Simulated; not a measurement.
The system is CaHBr.

```
CELL_PARAMETERS angstrom
3.85800 0.00000 0.00000
0.00000 3.85800 0.00000
0.00000 0.00000 7.91100
ATOMIC_POSITIONS crystal
Br 0.50000 0.00000 0.33000
Br 0.00000 0.50000 0.67000
Ca 0.50000 0.00000 0.86000
Ca 0.00000 0.50000 0.14000
H 0.50000 0.50000 0.00000
H 0.00000 0.00000 0.00000
```

Base run:

| Item | Value |
| --- | --- |
| Program | unnamed code |
| Functional | LDA |
| Potentials or basis | all-electron LAPW, scalar-relativistic |
| Cutoff | 175 eV |
| Density cutoff | 700 eV |
| Basis error allowed | 0.002 eV/atom |
| k mesh | 7 × 7 × 4 |
| Occupations | fermi-dirac, width 0.05 eV |
| Spin | no spin polarisation |

Its results: band gap on the k mesh 3.56 eV, indirect (least direct gap 3.81 eV); pressure -2.6 GPa; largest force 1.115 eV/Å.

The run is repeated on the same cell with these changes: functional from LDA to PBEsol. What comes out?

Band gap on the k mesh 3.68 eV, indirect (least direct gap 3.93 eV); pressure -0.7 GPa; largest force 1.139 eV/Å.

PBEsol binds less tightly than LDA, so the same cell stands under more pressure.

Caveats: the mesh misses the band edges, which the band path finds closer together; forces of over 1 eV/Å show positions far from the minimum, so gaps and moduli don't describe the material at rest.

Not every run made on this cell is shown here.

Wall times with 6 atoms in the input: LDA band structure, 7.7 s; PBEsol band structure, 8.5 s. They ran on 4 threads of Intel Xeon 6975P-C (Granite Rapids). Launch command: `dft run input.yaml --threads 4 --pin off --max-ram 12288MiB --backend cpu --events-out ev --progress --plain --runs-dir out`. The times give a sense of scale, and aren't a controlled comparison. The hosts were shared, and the program was a development build.
